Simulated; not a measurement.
**NbC (Niobocarbide): single point with PBE**

The system is NbC (Niobocarbide).

```
CELL_PARAMETERS angstrom
0.00000 2.23455 2.23455
2.23455 0.00000 2.23455
2.23455 2.23455 0.00000
ATOMIC_POSITIONS crystal
Nb 0.00000 0.00000 0.00000
C 0.50000 0.50000 0.50000
```

```yaml
Program: an electronic-structure code
Task: single point
Functional: PBE
Potentials_or_basis: built-in PAW
Cutoff: "420 eV (not typed: the program's choice for these potentials)"
k_mesh: 10 × 10 × 10
Occupations: gaussian, width 0.016 eV
Spin: no spin polarisation
```

```
Pressure               : 3.2 GPa
Band gap on the k mesh : none (metal or under the smearing width)
```

Levels at points of the mesh, in eV from the Fermi level:
| k point | band 6 | band 7 | band 8 | band 9 | band 10 | band 11 | band 12 | band 13 |
| --- | --- | --- | --- | --- | --- | --- | --- | --- |
| (0.00, 0.00, 0.00) | -1.15 | -1.15 | -1.15 | -0.06 | -0.06 | -0.06 | 0.52 | 0.52 |
| (0.00, 0.00, -0.50) | -7.39 | -4.96 | -4.96 | 2.30 | 2.30 | 3.73 | 5.94 | 9.08 |
| (0.00, -0.50, -0.50) | -4.01 | -3.68 | -1.15 | -1.15 | 2.15 | 3.40 | 3.40 | 6.64 |

It took 0.35 s on 2 threads of AMD EPYC 9R45 96-Core Processor (Zen 5) (shared host), peak memory 0.34 GiB.
